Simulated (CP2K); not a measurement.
SnS under changes of volume

One of the cells (24.389 Å³/atom); the others are scaled copies at fixed shape and fractional positions:

```
Sn S
1.0
     4.10122    0.00000    0.00000
     2.05061    3.55176    0.00000
     2.05061    1.18392    3.34863
Sn S
1 1
Direct
  0.50000 0.50000 0.50000
  0.00000 0.00000 0.00000
```

Measurements of this composition are mostly on another form, of space group No. 62.

- Program: CP2K 2026.2
- Functional: PBEsol
- Potentials or basis: POTENTIAL_UZH Sn GTH-PBE-q4, S GTH-PBE-q6; TZVP-MOLOPT-PBE-GTH basis
- Density cutoff: 6123 eV
- k mesh: 8 × 8 × 8
- Occupations: fermi-dirac, width 0.01 eV
- Spin: no spin polarisation

```tsv
volume (Å³/atom)	energy over the lowest point (meV/atom)	pressure (GPa)	gap on the mesh (eV)
22.926	?	?	?
23.413	11.16	3.2	0.71
23.901	3.54	1.8	0.69
24.389	0.00	0.5	0.67
24.877	0.14	-0.6	0.63
25.365	3.62	-1.7	0.54
25.852	10.11	-2.6	0.46
```

Problem. What does the run at 22.926 Å³/atom give?

Solution. Energy over the lowest point 23.29 meV/atom; pressure 4.8 GPa; gap on the mesh 0.74 eV.

Worked out: A Birch-Murnaghan fit of order 3 (a polynomial in V^(-2/3)) to the other rows has its minimum at 24.61 Å³/atom with B0 = V·E''(V) = 58 GPa and B' = 4.0. It gives 23.25 meV/atom at 22.926 Å³/atom, against the run's 23.29, and -dE/dV = 4.8 GPa, against 4.8. A parabola through the other rows of the gap, of slope 1.4 eV per unit of ln V there, extrapolates to 0.69 eV, against the run's 0.74.

Energies are extrapolated to zero smearing.

Caveats: the potentials were made for another functional, which shifts forces and pressure; spin-orbit coupling is left out, which moves the levels of the heavy elements; the basis of atomic orbitals isn't converged, which shifts pressures, moduli and gaps.

A mesh can miss the band edges.

Cost: 7 timed runs behind this (PBEsol single point; inputs of 2 atoms) took 7.8 to 13 s of wall time each (median 11 s), on one thread of Arm Neoverse V2. Launch command: `OMP_NUM_THREADS=1 cp2k.psmp -i sns_eos.inp -o sns_eos.out`. The hosts were shared with other jobs.
